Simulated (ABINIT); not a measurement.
The system is MgSe.

```
Se Mg
1.0
     0.00000    2.72550    2.72550
     2.72550    0.00000    2.72550
     2.72550    2.72550    0.00000
Se Mg
1 1
Direct
  0.50000 0.50000 0.50000
  0.00000 0.00000 0.00000
```

Base run:

| Property | Result |
| --- | --- |
| Program | ABINIT 10.8.3 (patched build) |
| Functional | PBE |
| Potentials or basis | JTH PAW PBE v2.0 |
| Cutoff | 517 eV |
| k mesh | 8 × 8 × 8 |
| Occupations | fermi-dirac, width 0.05 eV |
| Spin | no spin polarisation |

Its results: band gap on the k mesh 1.80 eV, indirect (least direct gap 2.61 eV); pressure 1.9 GPa.

Q: The run is repeated on the same cell with these changes: functional from PBE to LDA; potentials or basis from JTH PAW PBE v2.0 to JTH PAW LDA v2.0. What comes out?

A: Band gap on the k mesh 1.65 eV, indirect (least direct gap 2.38 eV); pressure -2.2 GPa.

Not every run made on this cell is shown here.

Wall times with 2 atoms in the input: PBE single point, 15 s on one thread of Arm Neoverse V1; LDA band structure, 32 s on one thread of Intel Xeon Platinum 8488C (Sapphire Rapids). This isn't a like-for-like benchmark. The hosts were shared with other jobs, which can slow a run.
